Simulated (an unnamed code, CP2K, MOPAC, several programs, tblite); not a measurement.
Energy against volume for TlCl (Fm-3m) from a database of computed structures, at fixed shape and fractional coordinates, computed by several methods (PBE and r2SCAN, where shown, with plane waves in the unnamed code); the cell shown is that of r2SCAN+rVV10. Space group Fm-3m (No. 225), cubic; a = 6.360 Å in the conventional setting, 32.16 Å³ an atom. Around Tl lie 6 Cl at 3.18 Å; around Cl lie 6 Tl at 3.18 Å. The values are computed, spin-unpolarised, and not measurements. Energies count from each curve's lowest point; fits are third-order Birch-Murnaghan.

```yaml
crystal:
  lattice:
    - [0.00000, 3.17998, 3.17998]
    - [3.17998, 0.00000, 3.17998]
    - [3.17998, 3.17998, 0.00000]
  atoms:
    - { symbol: Tl, position: [0.00000, 0.00000, 0.00000] }
    - { symbol: Cl, position: [0.50000, 0.50000, 0.50000] }
```

PM7 (MOPAC), on the shape of the cell shown, as a cluster of 64 atoms at the zone centre:
```
V (Å³/atom)  E (meV/atom)
     28.298          0.00
     30.227         79.11
     32.157        161.49
     34.086        240.53
     36.016        303.49
```
The lowest point is an end point, so the minimum isn't bracketed.

GFN2-xTB (tblite), on the shape of the cell shown, as a cluster of 64 atoms at the zone centre:
```csv
V (Å³/atom),E (meV/atom)
28.298,0.00
30.227,13.99
32.157,79.52
34.086,148.44
36.016,250.79
```
The lowest point is an end point, so the minimum isn't bracketed.

light PBE (260 eV, its own mesh), on the shape of the cell shown:
```tsv
V (Å³/atom)	E (meV/atom)
29.584	74.50
30.870	40.09
32.157	14.36
33.443	0.38
34.729	3.14
36.016	0.00
```
The points scatter about a smooth fit, as a low cutoff and a light mesh can make them, so no fit is quoted.

PBE/SZV (CP2K), on the shape of the cell shown:
```tsv
V (Å³/atom)	E (meV/atom)
28.298	152.80
30.227	66.84
32.157	19.55
34.086	0.00
36.016	0.48
```
V₀ = 34.97 Å³ an atom and B₀ = 26 GPa.

PBE/DZVP (CP2K), on the shape of the cell shown:
```
V (Å³/atom)  E (meV/atom)
     28.298        117.75
     30.227         53.16
     32.157         16.91
     34.086          1.07
     36.016          0.00
```
The lowest point is an end point, so the minimum isn't bracketed.

Wall times: PBE single point in the unnamed code (6 runs, 2 atoms), 0.36 to 0.56 s each on 2 threads. They ran on Arm Neoverse V1. Each time covers all that its run computed. The hosts were shared, and the unnamed code was a development build.
